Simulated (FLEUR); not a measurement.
MnRu: equation of state with AM05

The system is MnRu.

```
Ru Mn
1.0
     2.62522    0.00000    0.00000
    -1.31261    2.27351    0.00000
     0.00000    0.00000    4.06551
Ru Mn
1 1
Direct
  0.33333 0.66667 0.00000
  0.66667 0.33333 0.50000
```

The cell comes from a database or a generator and needn't be the stable form of this composition.

| Item | Value |
| --- | --- |
| Program | FLEUR MaX-R8.1 (later development tree) |
| Task | equation of state |
| Functional | AM05 |
| Potentials or basis | all-electron |
| Basis | FLAPW |
| Kmax | 4.95 1/bohr |
| k mesh | 12 × 12 × 7 |
| Occupations | fermi-dirac, width 0.05 eV |
| Spin | collinear spin, program default start |

```
Equilibrium volume                        : 11.90 Å³/atom
Bulk modulus at fixed shape and positions : 327 GPa
Pressure derivative of the bulk modulus   : 4.7 (rough: it moves with the points fitted)
```

Energy against volume, from the lowest point:
```
volume (Å³/atom)  energy (meV/atom)
          11.404              18.19
          11.647               1.13
          12.132               0.00
          12.618              35.18
          12.860              63.96
```

Caveat: the cell was scaled at fixed shape and fractional positions, which overstates the stiffness of a crystal with free parameters, most of all of layers and chains.
